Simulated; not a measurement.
# Cu3SbS4 (database structure): how the settings move a single-point run

Aim: see which settings change the result for Cu3SbS4 (database structure), by how much, and at what cost.

Program: an electronic-structure code. Level of theory: reference: DFT r2SCAN, plane waves, PAW, scalar-relativistic, no spin polarisation. These are calculated values, not measurements.

## (1) Starting point

The structure is tetragonal, space group I-42m (No. 121). Conventional cell: a = 5.454 Å, b = 5.454 Å, c = 10.908 Å, α = 90.00°, β = 90.00°, γ = 90.00°. Sb (site symmetry -42m) has 4 S at 2.36 Å as nearest neighbours. Around S (site symmetry m) lie 3 Cu at 2.36 Å and 1 Sb at 2.36 Å. Around Cu (site symmetry -4) lie 4 S at 2.36 Å. Around Cu (site symmetry -42m) lie 4 S at 2.36 Å.

As a file:

```cif
data_structure
_symmetry_space_group_name_H-M 'I-42m'
_symmetry_Int_Tables_number 121
_cell_length_a 5.4542
_cell_length_b 5.4542
_cell_length_c 10.9084
_cell_angle_alpha 90.000
_cell_angle_beta 90.000
_cell_angle_gamma 90.000
_cell_volume 324.51
loop_
_atom_site_label
_atom_site_type_symbol
_atom_site_symmetry_multiplicity
_atom_site_Wyckoff_symbol
_atom_site_fract_x
_atom_site_fract_y
_atom_site_fract_z
_atom_site_occupancy
Sb1 Sb 2 a 0.00000 0.00000 0.00000 1
S1 S 8 i 0.25000 0.25000 0.12500 1
Cu1 Cu 4 d 0.00000 0.50000 0.25000 1
Cu2 Cu 2 b 0.50000 0.50000 0.00000 1
```

## (2) Baseline

File input.yaml:

```yaml
crystal:
  lattice:
    - [-2.72710473, 2.72710473, 5.45420946]
    - [2.72710473, -2.72710473, 5.45420946]
    - [2.72710473, 2.72710473, -5.45420946]
  atoms:
    - { symbol: Sb, position: [0.0, 0.0, 0.0] }
    - { symbol: S, position: [0.375, 0.375, 0.5] }
    - { symbol: S, position: [0.625, 0.125, 0.0] }
    - { symbol: S, position: [0.875, 0.875, 0.5] }
    - { symbol: S, position: [0.125, 0.625, 0.0] }
    - { symbol: Cu, position: [0.75, 0.25, 0.5] }
    - { symbol: Cu, position: [0.25, 0.75, 0.5] }
    - { symbol: Cu, position: [0.5, 0.5, 0.0] }
  symmetry: { tolerance: 0.0003 }
kpoints:
  mp_grid: { grid: [5, 5, 5], shift: [0, 0, 0] }
magnetization:
  spin_polarized: false
scf:
  occupations: { method: fermi_dirac }
hamiltonian:
  pseudopotentials: { kind: paw }
  xc: r2scan
basis:
  ecutwfc: 500
output:
  forces: true
  stress: true
  eigenvalues: true
```

Started as:

```bash
$ dft run input.yaml --threads 1 --pin off --max-ram 2560MiB --backend cpu --events-out ev --progress --plain --runs-dir out
```

The program printed (excerpt; [...] marks lines left out):

```text
Warning: RAYON_NUM_THREADS=1 ignored (pool sized by the plan → 1); use --threads N
[...]
Pseudopotentials: kind: paw
Pseudopotential: Sb, paw, valence charge 15, recommended cutoff 500 eV (meta_gga), Sb.paw
Pseudopotential: S, paw, valence charge 6, recommended cutoff 500 eV (meta_gga), S.paw
Pseudopotential: Cu, paw, valence charge 19, recommended cutoff 500 eV (meta_gga), Cu.paw
Functional definition: r2SCAN
[...]
Crystal: 8 atoms, lattice volume = 162.254 Å³
Basis set: ecut = 500 eV, 4071 PW (Γ), exchange–correlation on 200×200×200 points (64 copies of the dense FFT grid, shifted against one another)
Bands: 58, of which v1, the nominal top of the filled ones, is band 48 counted from 1 (47 counted from 0)
Symmetry: 8 space group operations
Space group: I-42m (ITA 121), of the structure as read, at distance tolerance 1.6e-3 Å
k-points: 18 of 125 (time reversal used)
[...]
SCF iter   1: F=—  HF=-30018.425307 eV  |F-HF|=—  |Δ(HF+E_count)|=         —  Δρ=2.88e-2  dr2=9.30e-1  dr2_τ=2.79e-2  ethr=1.77e-3  ⟨swp⟩=7.4  Hψ=4396  notcnv=0  defer=17
[...]
SCF iter  10: F=-30018.315296 eV  HF=-30018.315296 eV  |F-HF|=3.66e-9  |Δ(HF+E_count)|=   3.14e-8  Δρ=2.24e-6  dr2=1.17e-8  dr2_τ=1.51e-10  ethr=1.04e-10  ⟨swp⟩=8.4  Hψ=3862  notcnv=0
[...]
SCF converged after 10 iterations
Free energy (F): -30018.315296 eV
[...]
E sigma→0 (E₀):  -30018.308989 eV
Entropy (-TS):   -0.012615 eV (-1.577 meV/atom)
Fermi energy:    8.288729 eV
[...]
--- Forces (eV/Å), atoms counted from 1 ---
  atom   1  Sb     0.00000000    -0.00000000     0.00000000
  atom   2  S      0.56483331     0.56483331     0.73661413
  atom   3  S      0.56483331    -0.56483331    -0.73661413
  atom   4  S     -0.56483331    -0.56483331     0.73661413
  atom   5  S     -0.56483331     0.56483331    -0.73661413
  atom   6  Cu     0.00000000     0.00000000     0.00000000
  atom   7  Cu     0.00000000    -0.00000000     0.00000000
  atom   8  Cu     0.00000000    -0.00000000    -0.00000000
[...]
--- Stress (GPa, compression-positive) ---
       -1.809434      -0.000000       0.000000
       -0.000000      -1.809434      -0.000000
        0.000000       0.000000      -1.711491
  P = ⅓ Tr σ = -1.7768 GPa (-17.768 kbar)
--- Band table (eV; the first three rows and the last of 18) ---
[...]
```

It took 45 s on 1 thread of an x86-64 CPU, shared host; peak memory 1.1 GiB.

## (3) Changing settings: mp_grid.grid [2, 2, 2]

Changes to input.yaml since step 2:

```diff
@@ -16,3 +16,3 @@
 kpoints:
-  mp_grid: { grid: [5, 5, 5], shift: [0, 0, 0] }
+  mp_grid: { grid: [2, 2, 2], shift: [0, 0, 0] }
 magnetization:
```

Started as:

```bash
$ dft run input.yaml --threads 1 --pin off --max-ram 2560MiB --backend cpu --events-out ev --progress --plain --runs-dir out
```

The program printed (excerpt; [...] marks lines left out):

```text
Warning: RAYON_NUM_THREADS=1 ignored (pool sized by the plan → 1); use --threads N
[...]
[... 5 set-up lines as earlier in the session ...]
[...]
Crystal: 8 atoms, lattice volume = 162.254 Å³
Basis set: ecut = 500 eV, 4071 PW (Γ), exchange–correlation on 200×200×200 points (64 copies of the dense FFT grid, shifted against one another)
Bands: 58, of which v1, the nominal top of the filled ones, is band 48 counted from 1 (47 counted from 0)
[... 2 set-up lines as earlier in the session ...]
k-points: 4 of 8
[...]
SCF converged after 9 iterations
Free energy (F): -30018.175720 eV
[...]
E sigma→0 (E₀):  -30018.143682 eV
Entropy (-TS):   -0.064077 eV (-8.010 meV/atom)
Fermi energy:    8.192405 eV
[...]
--- Forces (eV/Å), atoms counted from 1 ---
  atom   1  Sb    -0.00000000     0.00000000    -0.00000000
  atom   2  S      0.59809116     0.59809116     0.72211563
  atom   3  S      0.59809116    -0.59809116    -0.72211563
  atom   4  S     -0.59809116    -0.59809116     0.72211563
  atom   5  S     -0.59809116     0.59809116    -0.72211563
  atom   6  Cu    -0.00000000     0.00000000    -0.00000000
  atom   7  Cu     0.00000000     0.00000000    -0.00000000
  atom   8  Cu     0.00000000     0.00000000     0.00000000
[...]
--- Stress (GPa, compression-positive) ---
       -1.361523       0.000000       0.000000
        0.000000      -1.361523       0.000000
        0.000000      -0.000000      -1.636081
  P = ⅓ Tr σ = -1.4530 GPa (-14.530 kbar)
--- Band table (eV) ---
[...]
```

Wall time 14 s (1 thread of an x86-64 CPU, shared host); peak memory 1.1 GiB.

Changing the k-point mesh moves the energy by +17.4 meV/atom, and the pressure goes from -1.8 to -1.5 GPa, the gap on the mesh goes from 0.18 to 0.20 eV and the largest force goes from 1.09 to 1.11 eV/Å. Sampling errors of the energy have no fixed sign. A gap read on a mesh depends on which points the mesh holds, and a coarse mesh shifts the density too. Cost: 9 SCF cycles against 10, 14 s against 45 s. The variant is not converged in its settings.

## (4) Changing settings: mp_grid.grid [8, 8, 8], eigensolver.kind davidson, xc lda

Changes to input.yaml since step 2:

```diff
@@ -16,3 +16,3 @@
 kpoints:
-  mp_grid: { grid: [5, 5, 5], shift: [0, 0, 0] }
+  mp_grid: { grid: [8, 8, 8], shift: [0, 0, 0] }
 magnetization:
@@ -21,5 +21,6 @@
   occupations: { method: fermi_dirac }
+  eigensolver: { kind: davidson }
 hamiltonian:
   pseudopotentials: { kind: paw }
-  xc: r2scan
+  xc: lda
 basis:
```

Started as:

```bash
$ dft run input.yaml --threads 1 --pin off --max-ram 2560MiB --backend cpu --events-out ev --progress --plain --runs-dir out
```

The program printed (excerpt; [...] marks lines left out):

```text
Warning: RAYON_NUM_THREADS=1 ignored (pool sized by the plan → 1); use --threads N
[...]
[... 1 set-up line as earlier in the session ...]
Pseudopotential: Sb, paw, valence charge 15, recommended cutoff 420 eV (normal), Sb.paw
Pseudopotential: S, paw, valence charge 6, recommended cutoff 420 eV (normal), S.paw
Pseudopotential: Cu, paw, valence charge 19, recommended cutoff 420 eV (normal), Cu.paw
Functional definition: SPW92
[...]
Crystal: 8 atoms, lattice volume = 162.254 Å³
Basis set: ecut = 500 eV, 4071 PW (Γ)
Bands: 58, of which v1, the nominal top of the filled ones, is band 48 counted from 1 (47 counted from 0)
[... 2 set-up lines as earlier in the session ...]
k-points: 59 of 512 (time reversal used)
[...]
SCF converged after 11 iterations
Free energy (F): -29482.459395 eV
[...]
E sigma→0 (E₀):  -29482.447861 eV
Entropy (-TS):   -0.023068 eV (-2.884 meV/atom)
Fermi energy:    8.009051 eV
[...]
--- Forces (eV/Å), atoms counted from 1 ---
  atom   1  Sb     0.00000000     0.00000000     0.00000000
  atom   2  S      0.74884525     0.74884525     0.91384836
  atom   3  S      0.74884525    -0.74884525    -0.91384836
  atom   4  S     -0.74884525    -0.74884525     0.91384836
  atom   5  S     -0.74884525     0.74884525    -0.91384836
  atom   6  Cu     0.00000000     0.00000000     0.00000000
  atom   7  Cu     0.00000000    -0.00000000     0.00000000
  atom   8  Cu     0.00000000    -0.00000000     0.00000000
[...]
--- Stress (GPa, compression-positive) ---
       -5.431720      -0.000000       0.000000
       -0.000000      -5.431720       0.000000
        0.000000       0.000000      -5.370469
  P = ⅓ Tr σ = -5.4113 GPa (-54.113 kbar)
--- Band table (eV; the first three rows and the last of 59) ---
[...]
```

It took 2.2 min on 1 thread of an x86-64 CPU, shared host; peak memory 0.78 GiB.

Total energies don't compare across a change of functional; the pressure goes from -1.8 to -5.4 GPa, the gap on the mesh closes (it was 0.18 eV) and the largest force goes from 1.09 to 1.40 eV/Å. The k-point mesh changed too. Cost: 11 SCF cycles against 10, 2.2 min against 45 s.

## (5) Variant: mp_grid.grid [3, 3, 3], xc lda, ecutwfc 250 eV

Changes to input.yaml since step 2:

```diff
@@ -16,3 +16,3 @@
 kpoints:
-  mp_grid: { grid: [5, 5, 5], shift: [0, 0, 0] }
+  mp_grid: { grid: [3, 3, 3], shift: [0, 0, 0] }
 magnetization:
@@ -23,5 +23,5 @@
   pseudopotentials: { kind: paw }
-  xc: r2scan
+  xc: lda
 basis:
-  ecutwfc: 500
+  ecutwfc: "250 eV"
 output:
```

Started as:

```bash
$ dft run input.yaml --threads 1 --pin off --max-ram 2560MiB --backend cpu --events-out ev --progress --plain --runs-dir out
```

The program printed (excerpt; [...] marks lines left out):

```text
Warning: basis.ecutwfc = 250 eV is below the records' recommended 420 eV, and the density's cutoff is lower with it unless basis.ecutrho_ratio is high enough to keep the records' density cutoff: compare with a run at a higher cutoff
Warning: RAYON_NUM_THREADS=1 ignored (pool sized by the plan → 1); use --threads N
[...]
[... 5 set-up lines as earlier in the session ...]
[...]
Crystal: 8 atoms, lattice volume = 162.254 Å³
Basis set: ecut = 250 eV, 1459 PW (Γ)
Bands: 58, of which v1, the nominal top of the filled ones, is band 48 counted from 1 (47 counted from 0)
[... 2 set-up lines as earlier in the session ...]
k-points: 6 of 27 (time reversal used)
[...]
SCF iter  10: F=-29473.565436 eV  HF=-29473.565436 eV  |F-HF|=7.92e-9  |Δ(HF+E_count)|=   2.13e-8  Δρ=3.29e-6  dr2=2.19e-8  ethr=1.04e-10  ⟨swp⟩=7.7  Hψ=1215  notcnv=0
[...]
SCF converged after 10 iterations
Free energy (F): -29473.565436 eV
[...]
E sigma→0 (E₀):  -29473.551701 eV
Entropy (-TS):   -0.027471 eV (-3.434 meV/atom)
Fermi energy:    7.768183 eV
[...]
--- Forces (eV/Å), atoms counted from 1 ---
  atom   1  Sb     0.00000000     0.00000000     0.00000000
  atom   2  S      0.59204128     0.59204128     0.77502243
  atom   3  S      0.59204128    -0.59204128    -0.77502243
  atom   4  S     -0.59204128    -0.59204128     0.77502243
  atom   5  S     -0.59204128     0.59204128    -0.77502243
  atom   6  Cu     0.00000000    -0.00000000     0.00000000
  atom   7  Cu     0.00000000     0.00000000     0.00000000
  atom   8  Cu     0.00000000     0.00000000    -0.00000000
[...]
--- Stress (GPa, compression-positive) ---
       -4.187854       0.000000       0.000000
       -0.000000      -4.187854      -0.000000
        0.000000       0.000000      -4.074250
  P = ⅓ Tr σ = -4.1500 GPa (-41.500 kbar)
--- Band table (eV; the first three rows and the last of 6) ---
[...]
```

Run time: 4.9 s. Hardware: 1 thread of an x86-64 CPU, shared host; peak memory 0.45 GiB.

Total energies don't compare across a change of functional; the pressure goes from -1.8 to -4.1 GPa, the gap on the mesh closes (it was 0.18 eV) and the largest force goes from 1.09 to 1.14 eV/Å. The k-point mesh and cutoff changed too. The cutoff is under what these potentials recommend, as the log warns, so basis error is mixed in. Cost: 4.9 s against 45 s.

## (6) Changed: xc pbe, hubbard.sites [{species: Cu, l: d, u_eff: 8.0}], hubbard.double_counting amf

Changes to input.yaml since step 2:

```diff
@@ -23,3 +23,4 @@
   pseudopotentials: { kind: paw }
-  xc: r2scan
+  xc: pbe
+  hubbard: { sites: [{ species: Cu, l: d, u_eff: 8.0 }], double_counting: amf }
 basis:
```

Started as:

```bash
$ dft run input.yaml --threads 1 --pin off --max-ram 2560MiB --backend cpu --events-out ev --progress --plain --runs-dir out
```

The program printed (excerpt; [...] marks lines left out):

```text
Warning: RAYON_NUM_THREADS=1 ignored (pool sized by the plan → 1); use --threads N
Sb: projections on atomic orbitals take those of the free atom [Kr] 4d10 5s2 5p3, of charge +0.00 (hamiltonian.pseudopotentials.projection_atoms); the dataset's partial waves leave at most 3.6e-6 of an orbital's norm unspanned inside its sphere
S: projections on atomic orbitals take those of the free atom [Ne] 3s2 3p4, of charge +0.00 (hamiltonian.pseudopotentials.projection_atoms); the dataset's partial waves leave at most 1.6e-7 of an orbital's norm unspanned inside its sphere
Cu: projections on atomic orbitals take those of the free atom [Ne] 3s2 3p6 3d10 4s1, of charge +0.00 (hamiltonian.pseudopotentials.projection_atoms); the dataset's partial waves leave at most 2.0e-6 of an orbital's norm unspanned inside its sphere
[...]
[... 1 set-up line as earlier in the session ...]
[...]
SCF converged after 11 iterations
Free energy (F): -29969.819415 eV
[...]
E sigma→0 (E₀):  -29969.808561 eV
Entropy (-TS):   -0.021708 eV (-2.713 meV/atom)
Fermi energy:    8.366542 eV
[...]
DFT+U double counting: amf (around mean field; hamiltonian.hubbard.double_counting)
--- Forces (eV/Å), atoms counted from 1 ---
  atom   1  Sb     0.00000000     0.00000000     0.00000000
  atom   2  S      0.70632251     0.70632251     0.87185328
  atom   3  S      0.70632251    -0.70632251    -0.87185328
  atom   4  S     -0.70632251    -0.70632251     0.87185328
  atom   5  S     -0.70632251     0.70632251    -0.87185328
  atom   6  Cu     0.00000000     0.00000000     0.00000000
  atom   7  Cu     0.00000000    -0.00000000    -0.00000000
  atom   8  Cu     0.00000000     0.00000000     0.00000000
[...]
--- Stress (GPa, compression-positive) ---
        0.569519       0.000000      -0.000000
        0.000000       0.569519      -0.000000
        0.000000       0.000000       0.644497
  P = ⅓ Tr σ = 0.5945 GPa (5.945 kbar)
--- Band table (eV; the first three rows and the last of 18) ---
[...]
Occupation matrices written to <dir>
```

Run time: 35 s. Hardware: 1 thread of an x86-64 CPU, shared host; peak memory 0.75 GiB.

A change of functional puts the total energy on another scale; the pressure goes from -1.8 to 0.6 GPa, the gap on the mesh closes (it was 0.18 eV) and the largest force goes from 1.09 to 1.33 eV/Å. The Hubbard U changed too.

## (7) Side by side

```csv
run,ending,energy change,pressure (GPa),gap (eV),force (eV/Å),cycles,time
reference,converged,0,-1.8,0.18,1.09,10,45 s
"1: mp_grid.grid [2, 2, 2]",converged,+17.4 meV/atom,-1.5,0.20,1.11,9,14 s
"2: mp_grid.grid [8, 8, 8], eigensolver.kind davidson, xc lda",converged,not comparable,-5.4,0.00,1.40,11,2.2 min
"3: mp_grid.grid [3, 3, 3], xc lda, ecutwfc 250 eV",converged,not comparable,-4.1,0.00,1.14,10,4.9 s
"4: xc pbe, hubbard.sites [{species: Cu, l: d, u_eff: 8.0}], hubbard.double_counting amf",converged,not comparable,0.6,0.00,1.33,11,35 s
```

Residual by cycle in the longest SCF loop of each run; runs are numbered as in the table. The quantity is the density residual dr2, in eV.

```csv
cycle,reference,run 1,run 2,run 3,run 4
1,0.93,0.911,0.133,0.86,2.64
2,0.505,0.671,0.117,5.07,0.831
3,0.0545,0.0303,0.0166,0.439,0.773
4,0.00204,0.00148,0.00103,0.141,0.103
5,0.00262,4.1e-4,1.4e-4,0.00153,0.00324
6,4.5e-4,7.0e-5,1.6e-4,0.00264,0.00453
7,1.3e-4,3.9e-6,5.5e-5,4.6e-4,0.00647
8,9.2e-6,5.9e-8,1.2e-5,2.9e-5,7.4e-4
9,1.7e-7,1.3e-8,3.2e-6,2.9e-7,5.0e-5
10,1.2e-8,-,1.2e-7,2.2e-8,1.5e-6
11,-,-,1.2e-8,-,3.7e-8
```

What this shows: «mp_grid.grid [2, 2, 2]» moves the energy by +17.4 meV/atom. Run 3 ran under the cutoff that the potentials recommend, as the log warns, so basis error is mixed into its values. A changed U is a change of model: its shifts are not errors of convergence. Of the variants the dearest is «mp_grid.grid [8, 8, 8], eigensolver.kind davidson, xc lda» (2.2 min), the cheapest «mp_grid.grid [3, 3, 3], xc lda, ecutwfc 250 eV» (4.9 s), on a shared host.
